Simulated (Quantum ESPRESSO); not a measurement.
# TiMo (Cmmm) in Quantum ESPRESSO: band structure with PBE

Aim: the band structure of TiMo with PBE.

Program: Quantum ESPRESSO 7.5. These are calculated values, not measurements. Logs are shortened: lines on timing, memory, paths and dates and some standing lists are left out, and cuts for length are marked.

## (1) The structure

It takes space group Cmmm (No. 65, orthorhombic). Conventional cell: a = 3.187 Å, b = 4.721 Å, c = 4.251 Å, α = 90.00°, β = 90.00°, γ = 90.00°. Around Mo (site symmetry mmm) lie 4 Ti at 2.66 Å and 4 Mo at 2.85 Å. Ti (site symmetry mmm) has 4 Mo at 2.66 Å and 4 Ti at 2.85 Å as nearest neighbours.

The cell comes from a database or a generator and needn't be the stable form of this composition.

## (2) Band structure, PBE, spin-orbit coupling, no magnetisation

pw.in reads:

```
&CONTROL
  calculation = 'scf'
  prefix = 'pwscf'
  outdir = './tmp'
  pseudo_dir = './pseudo'
  tprnfor = .true.
  tstress = .true.
  disk_io = 'low'
/
&SYSTEM
  ibrav = 0
  celldm(1) = 8
  nat = 2
  ntyp = 2
  ecutwfc = 84
  nbnd = 40
  occupations = 'smearing'
  smearing = 'fd'
  degauss = 0.00367493
  noncolin = .true.
  lspinorb = .true.
/
&ELECTRONS
  conv_thr = 4d-10
  electron_maxstep = 120
  mixing_beta = 0.5
/
ATOMIC_SPECIES
Mo    95.9500 Mo.upf
Ti    47.8670 Ti.upf
CELL_PARAMETERS alat
  0.3764268299840  -0.5575690893728   0.0000000000000
  0.3764268299840   0.5575690893728   0.0000000000000
  0.0000000000000   0.0000000000000   1.0040874341854
ATOMIC_POSITIONS crystal
Mo     0.0000000000    0.0000000000    0.0000000000
Ti     0.5000000000    0.5000000000    0.5000000000
K_POINTS automatic
10 10 6 0 0 0
```

pp_density.in reads:

```
&INPUTPP
  prefix = 'pwscf'
  outdir = './tmp'
  filplot = 'density.dat'
  plot_num = 0
/
&PLOT
  nfile = 1
  filepp(1) = 'density.dat'
  iflag = 3
  output_format = 6
  fileout = 'density.cube'
/
```

pp_potential.in reads:

```
&INPUTPP
  prefix = 'pwscf'
  outdir = './tmp'
  filplot = 'potential.dat'
  plot_num = 11
/
&PLOT
  nfile = 1
  filepp(1) = 'potential.dat'
  iflag = 3
  output_format = 6
  fileout = 'potential.cube'
/
```

bands.in reads:

```
&CONTROL
  calculation = 'bands'
  prefix = 'pwscf'
  outdir = './tmp'
  pseudo_dir = './pseudo'
  disk_io = 'low'
  verbosity = 'high'
/
&SYSTEM
  ibrav = 0
  celldm(1) = 8
  nat = 2
  ntyp = 2
  ecutwfc = 84
  nbnd = 40
  occupations = 'smearing'
  smearing = 'fd'
  degauss = 0.00367493
  noncolin = .true.
  lspinorb = .true.
/
&ELECTRONS
  conv_thr = 1d-08
  electron_maxstep = 120
  mixing_beta = 0.5
  diago_full_acc = .true.
  startingwfc = 'random'
/
ATOMIC_SPECIES
Mo    95.9500 Mo.upf
Ti    47.8670 Ti.upf
CELL_PARAMETERS alat
  0.3764268299840  -0.5575690893728   0.0000000000000
  0.3764268299840   0.5575690893728   0.0000000000000
  0.0000000000000   0.0000000000000   1.0040874341854
ATOMIC_POSITIONS crystal
Mo     0.0000000000    0.0000000000    0.0000000000
Ti     0.5000000000    0.5000000000    0.5000000000
K_POINTS crystal
60
 0.0000000000  0.0000000000  0.0000000000 1
 0.0519924614  0.0519924614  0.0000000000 1
 0.1039849228  0.1039849228  0.0000000000 1
 0.1559773841  0.1559773841  0.0000000000 1
 0.2079698455  0.2079698455  0.0000000000 1
 0.2599623069  0.2599623069  0.0000000000 1
 0.3119547683  0.3119547683  0.0000000000 1
 0.3639472297  0.3639472297  0.0000000000 1
 0.2426314865  0.4092981531  0.0000000000 1
 0.1213157432  0.4546490766  0.0000000000 1
 0.0000000000  0.5000000000  0.0000000000 1
 0.0000000000  0.5000000000  0.1666666667 1
 0.0000000000  0.5000000000  0.3333333333 1
 0.0000000000  0.5000000000  0.5000000000 1
 0.0909868074  0.4659868074  0.5000000000 1
 0.1819736148  0.4319736148  0.5000000000 1
 0.2729604223  0.3979604223  0.5000000000 1
 0.3639472297  0.3639472297  0.5000000000 1
 0.3119547683  0.3119547683  0.5000000000 1
 0.2599623069  0.2599623069  0.5000000000 1
 0.2079698455  0.2079698455  0.5000000000 1
 0.1559773841  0.1559773841  0.5000000000 1
 0.1039849228  0.1039849228  0.5000000000 1
 0.0519924614  0.0519924614  0.5000000000 1
 0.0000000000  0.0000000000  0.5000000000 1
 0.0000000000  0.0000000000  0.3333333333 1
 0.0000000000  0.0000000000  0.1666666667 1
 0.0000000000  0.0000000000  0.0000000000 1
-0.0714285714  0.0714285714  0.0000000000 1
-0.1428571429  0.1428571429  0.0000000000 1
-0.2142857143  0.2142857143  0.0000000000 1
-0.2857142857  0.2857142857  0.0000000000 1
-0.3571428571  0.3571428571  0.0000000000 1
-0.4285714286  0.4285714286  0.0000000000 1
-0.5000000000  0.5000000000  0.0000000000 1
-0.4546490766  0.5453509234  0.0000000000 1
-0.4092981531  0.5907018469  0.0000000000 1
-0.3639472297  0.6360527703  0.0000000000 1
-0.3639472297  0.6360527703  0.1250000000 1
-0.3639472297  0.6360527703  0.2500000000 1
-0.3639472297  0.6360527703  0.3750000000 1
-0.3639472297  0.6360527703  0.5000000000 1
-0.4092981531  0.5907018469  0.5000000000 1
-0.4546490766  0.5453509234  0.5000000000 1
-0.5000000000  0.5000000000  0.5000000000 1
-0.5000000000  0.5000000000  0.4000000000 1
-0.5000000000  0.5000000000  0.3000000000 1
-0.5000000000  0.5000000000  0.2000000000 1
-0.5000000000  0.5000000000  0.1000000000 1
-0.5000000000  0.5000000000  0.0000000000 1
 0.0000000000  0.0000000000  0.5000000000 1
-0.0555555556  0.0555555556  0.5000000000 1
-0.1111111111  0.1111111111  0.5000000000 1
-0.1666666667  0.1666666667  0.5000000000 1
-0.2222222222  0.2222222222  0.5000000000 1
-0.2777777778  0.2777777778  0.5000000000 1
-0.3333333333  0.3333333333  0.5000000000 1
-0.3888888889  0.3888888889  0.5000000000 1
-0.4444444444  0.4444444444  0.5000000000 1
-0.5000000000  0.5000000000  0.5000000000 1
```

Potentials or basis: PseudoDojo 0.4 FR PBE standard.

The run is started by

```sh
OMP_NUM_THREADS=1 pw.x -in pw.in > pw.out
OMP_NUM_THREADS=1 pp.x -in pp_density.in > pp_density.out
OMP_NUM_THREADS=1 pp.x -in pp_potential.in > pp_potential.out
OMP_NUM_THREADS=1 pw.x -in bands.in > bands.out
```

pw.out:

```text
This program is part of the open-source Quantum ESPRESSO suite
     for quantum simulation of materials; please cite
[... 9 lines left out ...]
     --------------------
     sticks:   dense  smooth     PW     G-vecs:    dense   smooth      PW
     Sum         715     715    223                22505    22505    3937

     Using Slab Decomposition

     bravais-lattice index     =            0
     lattice parameter (alat)  =       8.0000  a.u.
     unit-cell volume          =     215.7997 (a.u.)^3
     number of atoms/cell      =            2
     number of atomic types    =            2
     number of electrons       =        26.00
     number of Kohn-Sham states=           40
     kinetic-energy cutoff     =      84.0000  Ry
     charge density cutoff     =     336.0000  Ry
     scf convergence threshold =      4.0E-10
     mixing beta               =       0.5000
     number of iterations used =            8  plain     mixing
     Exchange-correlation= PBE
                           (   1   4   3   4   0   0   0)
     Non magnetic calculation with spin-orbit

     celldm(1)=   8.000000  celldm(2)=   0.000000  celldm(3)=   0.000000
     celldm(4)=   0.000000  celldm(5)=   0.000000  celldm(6)=   0.000000

     crystal axes: (cart. coord. in units of alat)
               a(1) = (   0.376427  -0.557569   0.000000 )
               a(2) = (   0.376427   0.557569   0.000000 )
               a(3) = (   0.000000   0.000000   1.004087 )

     reciprocal axes: (cart. coord. in units 2 pi/alat)
               b(1) = (  1.328279 -0.896750  0.000000 )
               b(2) = (  1.328279  0.896750 -0.000000 )
               b(3) = ( -0.000000  0.000000  0.995929 )

     PseudoPot. # 1 for Mo read from file:
     Mo.upf
     Pseudo is Norm-conserving + core correction, Zval = 14.0
     Generated using ONCVPSP code by D. R. Hamann
     Using radial grid of 1640 points, 10 beta functions with:
                l(1) =   0
                l(2) =   0
                l(3) =   1
                l(4) =   1
                l(5) =   1
                l(6) =   1
                l(7) =   2
                l(8) =   2
                l(9) =   2
               l(10) =   2

     PseudoPot. # 2 for Ti read from file:
     Ti.upf
     Pseudo is Norm-conserving + core correction, Zval = 12.0
     Generated using ONCVPSP code by D. R. Hamann
     Using radial grid of 1586 points, 10 beta functions with:
                l(1) =   0
                l(2) =   0
                l(3) =   1
                l(4) =   1
                l(5) =   1
                l(6) =   1
                l(7) =   2
                l(8) =   2
                l(9) =   2
               l(10) =   2

     atomic species   valence    mass     pseudopotential
     Mo               14.00    95.95000     Mo( 1.00)
     Ti               12.00    47.86700     Ti( 1.00)

      8 Sym. Ops., with inversion, found

   Cartesian axes

     site n.     atom                  positions (alat units)
         1        Mo     tau(   1) = (   0.0000000   0.0000000   0.0000000  )
         2        Ti     tau(   2) = (   0.3764268   0.0000000   0.5020437  )

     number of k points=   124  Fermi-Dirac smearing, width (Ry)=  0.0037

     Number of k-points >= 100: set verbosity='high' to print them.

     Dense  grid:    22505 G-vectors     FFT dimensions: (  32,  32,  48)

     Initial potential from superposition of free atoms

     starting charge      25.9970, renormalised to      26.0000
     Starting wfcs are   40 randomized atomic wfcs

     Self-consistent Calculation

     iteration #  1     ecut=    84.00 Ry     beta= 0.50
     Davidson diagonalization with overlap
     ethr =  1.00E-02,  avg # of iterations =  4.0

     total energy              =    -258.89089223 Ry
     estimated scf accuracy    <       0.68858975 Ry

     iteration #  2     ecut=    84.00 Ry     beta= 0.50
     Davidson diagonalization with overlap
     ethr =  2.65E-03,  avg # of iterations =  2.4

     total energy              =    -258.84954502 Ry
     estimated scf accuracy    <       4.83890637 Ry

     iteration #  3     ecut=    84.00 Ry     beta= 0.50
     Davidson diagonalization with overlap
     ethr =  2.65E-03,  avg # of iterations =  2.0

     total energy              =    -259.24067983 Ry
     estimated scf accuracy    <       0.03443052 Ry

     iteration #  4     ecut=    84.00 Ry     beta= 0.50
     Davidson diagonalization with overlap
     ethr =  1.32E-04,  avg # of iterations =  4.1

     total energy              =    -259.17174723 Ry
     estimated scf accuracy    <       1.07153673 Ry

     iteration #  5     ecut=    84.00 Ry     beta= 0.50
     Davidson diagonalization with overlap
     ethr =  1.32E-04,  avg # of iterations =  2.5

     total energy              =    -259.25664400 Ry
     estimated scf accuracy    <       0.00056012 Ry

     iteration #  6     ecut=    84.00 Ry     beta= 0.50
     Davidson diagonalization with overlap
     ethr =  2.15E-06,  avg # of iterations =  4.4

     total energy              =    -259.25700974 Ry
     estimated scf accuracy    <       0.00100777 Ry

     iteration #  7     ecut=    84.00 Ry     beta= 0.50
     Davidson diagonalization with overlap
     ethr =  2.15E-06,  avg # of iterations =  2.0

     total energy              =    -259.25694705 Ry
     estimated scf accuracy    <       0.00051903 Ry

     iteration #  8     ecut=    84.00 Ry     beta= 0.50
     Davidson diagonalization with overlap
     ethr =  2.00E-06,  avg # of iterations =  1.6

     total energy              =    -259.25699771 Ry
     estimated scf accuracy    <       0.00000336 Ry

     iteration #  9     ecut=    84.00 Ry     beta= 0.50
     Davidson diagonalization with overlap
     ethr =  1.29E-08,  avg # of iterations =  3.7

     total energy              =    -259.25699876 Ry
     estimated scf accuracy    <       0.00000182 Ry

     iteration # 10     ecut=    84.00 Ry     beta= 0.50
     Davidson diagonalization with overlap
     ethr =  6.98E-09,  avg # of iterations =  1.2

     total energy              =    -259.25699890 Ry
     estimated scf accuracy    <       0.00000022 Ry

     iteration # 11     ecut=    84.00 Ry     beta= 0.50
     Davidson diagonalization with overlap
     ethr =  8.46E-10,  avg # of iterations =  2.0

     total energy              =    -259.25699895 Ry
     estimated scf accuracy    <       0.00000002 Ry

     iteration # 12     ecut=    84.00 Ry     beta= 0.50
     Davidson diagonalization with overlap
     ethr =  6.24E-11,  avg # of iterations =  1.2

     total energy              =    -259.25699895 Ry
     estimated scf accuracy    <          3.0E-09 Ry

     iteration # 13     ecut=    84.00 Ry     beta= 0.50
     Davidson diagonalization with overlap
     ethr =  1.17E-11,  avg # of iterations =  1.2

     End of self-consistent calculation

     Number of k-points >= 100: set verbosity='high' to print the bands.

     the Fermi energy is    17.3384 ev

!    total energy              =    -259.25699895 Ry
     estimated scf accuracy    <          5.0E-11 Ry
     smearing contrib. (-TS)   =      -0.00133472 Ry
     internal energy E=F+TS    =    -259.25566422 Ry

     The total energy is F=E-TS. E is the sum of the following terms:
     one-electron contribution =     -57.43239583 Ry
     hartree contribution      =      41.72038085 Ry
     xc contribution           =     -38.14001691 Ry
     ewald contribution        =    -205.40363233 Ry

     convergence has been achieved in  13 iterations

     Forces acting on atoms (cartesian axes, Ry/au):

     atom    1 type  1   force =     0.00000000    0.00000000    0.00000000
     atom    2 type  2   force =     0.00000000    0.00000000    0.00000000

     Total force =     0.000000     Total SCF correction =     0.000000

     Computing stress (Cartesian axis) and pressure

          total   stress  (Ry/bohr**3)                   (kbar)     P=        1.45
   0.00001635  -0.00000000   0.00000000            2.40       -0.00        0.00
   0.00000000  -0.00007920   0.00000000            0.00      -11.65        0.00
   0.00000000   0.00000000   0.00009250            0.00        0.00       13.61

=------------------------------------------------------------------------------=
   JOB DONE.
=------------------------------------------------------------------------------=
```

Run time: 20 min. Hardware: 1 thread of Intel Xeon at 2.50GHz (Skylake/Cascade Lake), shared host; peak memory 0.52 GiB.

What came out:

```
Free energy            : -3527.3712 eV
Pressure               : 0.1 GPa
Band gap on the k mesh : none (metal or under the smearing width)
```

Levels at the corners of the path, in eV from the Fermi level:
```
point  band 24  band 25  band 26  band 27  band 28  band 29
    Γ    -0.46     0.00     0.00     1.09     1.09     2.34
    X    -1.76    -0.56    -0.56     2.03     2.03     2.81
    S    -1.34    -0.26    -0.26     0.12     0.12     1.69
    R    -1.18     1.53     1.53     2.05     2.05     2.63
    A    -1.47    -1.07    -1.07    -0.60    -0.60     3.06
    Z    -0.36     0.36     0.36     0.88     0.88     1.23
    Γ    -0.46     0.00     0.00     1.09     1.09     2.34
    Y    -1.84     0.98     0.98     3.24     3.24     3.67
   X1    -1.76    -0.56    -0.56     2.03     2.03     2.81
   A1    -1.47    -1.07    -1.07    -0.60    -0.60     3.06
    T    -1.14     0.08     0.08     1.14     1.14     1.28
    Y    -1.84     0.98     0.98     3.24     3.24     3.67
    Z    -0.36     0.36     0.36     0.88     0.88     1.23
    T    -1.14     0.08     0.08     1.14     1.14     1.28
```
